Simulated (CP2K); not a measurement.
# MnI2 under changes of volume

One of the cells (34.071 Å³/atom); the others are scaled copies at fixed shape and fractional positions:

```
I Mn
1.0
     4.16000    0.00000    0.00000
    -2.08000    3.60267    0.00000
     0.00000    0.00000    6.82000
I Mn
2 1
Cartesian
  2.0800 1.2009 5.1150
  0.0000 2.4018 1.7050
  0.0000 0.0000 0.0000
```

| Property | Result |
| --- | --- |
| Program | CP2K 2026.2 |
| Functional | PBEsol |
| Potentials or basis | POTENTIAL_UZH I GTH-PBE-q7; GTH_POTENTIALS Mn GTH-PBE-q15; TZVP-MOLOPT-PBE-GTH, TZVP-MOLOPT-SR-GTH basis |
| Density cutoff | 6803 eV |
| k mesh | 7 × 7 × 4 |
| Occupations | fermi-dirac, width 0.05 eV |
| Spin | collinear spin, ferromagnetic start |
| Starting moments | [0.0, 0.0, 4.0] μB |

| volume (Å³/atom) | energy over the lowest point (meV/atom) | pressure (GPa) | largest force (eV/Å) |
| --- | --- | --- | --- |
| 32.026 | 0.00 | 0.3 | 0.131 |
| 32.708 | 0.60 | -0.5 | 0.236 |
| 33.389 | 4.00 | -1.1 | 0.332 |
| 34.071 | ? | ? | ? |
| 34.752 | 18.65 | -2.3 | 0.503 |
| 35.433 | 29.33 | -2.7 | 0.579 |
| 36.115 | 41.92 | -3.2 | 0.648 |

What does the run at 34.071 Å³/atom give?

Energy over the lowest point 10.11 meV/atom; pressure -1.7 GPa; largest force 0.421 eV/Å.

Worked out: A Birch-Murnaghan fit of order 3 (a polynomial in V^(-2/3)) to the other rows has its minimum at 32.24 Å³/atom with B0 = V·E''(V) = 35 GPa and B' = 3.8 at fixed shape and positions, which overstates the stiffness. It gives 10.16 meV/atom at 34.071 Å³/atom, against the run's 10.11, and -dE/dV = -1.7 GPa, against -1.7.

Energies are extrapolated to zero smearing.

Caveats: the potentials were made for another functional, which shifts forces and pressure; the cell's inner coordinates are idealised or old, which leaves forces on the atoms; this functional lacks dispersion, which binds the layers, so the pressure and a relaxed spacing across them are unreliable; the basis of atomic orbitals isn't converged, which shifts pressures, moduli and gaps.

Time and hardware: 7 timed runs behind this (PBEsol single point; inputs of 3 atoms) took 34 to 49 s of wall time each (median 46 s), on one thread of Arm Neoverse V1. Launch command: `OMP_NUM_THREADS=1 cp2k.psmp -i mni2_eos.inp -o mni2_eos.out`. The hosts were shared with other jobs.
